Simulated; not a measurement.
# Ta3Ru: convergence with k mesh

Ta3Ru:

```
Ta Ru
1.0
     0.00000    3.21829    3.21829
     3.21829    0.00000    3.21829
     3.21829    3.21829    0.00000
Ta Ru
3 1
Direct
  0.50776 0.49236 0.50531
  0.75568 0.74616 0.74460
  0.24602 0.23668 0.25943
  0.99020 0.01022 0.99701
```

The cell comes from a database or a generator and needn't be the stable form of this composition.

The cell isn't the ideal one: atoms moved at random, drawn with an rms of 0.05 Å.

- Program: an electronic-structure code
- Task: convergence study
- Functional: r2SCAN
- Potentials or basis: built-in PAW
- Cutoff: 500 eV (not typed: the program's choice for these potentials)
- k mesh: 2 × 2 × 2
- Occupations: methfessel-paxton, width 0.05 eV
- Spin: no spin polarisation

These are the settings of the first run; the series varies k mesh, with any setting tied to it.

Hardware: 2 threads of Intel(R) Xeon(R) Platinum 8488C (Sapphire Rapids), with other jobs on the host.

```tsv
k mesh	energy less the tightest run, at zero smearing (meV/atom)	pressure (GPa)	largest force (eV/Å)	SCF cycles	CPU time (s)	peak memory (GiB)
2 × 2 × 2	-194.53	-9.18	0.902	8	5.2	0.56
3 × 3 × 3	12.91	-1.63	0.898	10	8.6	0.54
4 × 4 × 4	2.68	0.24	0.901	7	12	0.56
5 × 5 × 5	7.44	-0.08	0.828	8	20	0.6
7 × 7 × 7	-2.63	-0.58	0.802	7	47	0.76
8 × 8 × 8	-0.85	-0.43	0.807	7	75	0.89
10 × 10 × 10	2.20	-0.37	0.822	7	130	1.3
12 × 12 × 12	0.00	-0.39	0.820	7	210	1.9
```

Against the tightest run, the pressure stays within 0.1 GPa from 8 × 8 × 8 on; the largest force stays within 0.005 eV/Å from 10 × 10 × 10 on. Not settled before the last step: the energy (to 1 meV/atom). Meshes of other sizes hit other points, so gaps and Fermi surfaces needn't settle smoothly. The tightest run that finished is the yardstick and may itself not be fully converged.

Caveat, for the tightest run too: the PAW data sets come from PBE, with cores solved anew for the run's functional, which leaves a small shift of forces and pressure. The run has no spin-orbit coupling, so splittings on Ta are missing.
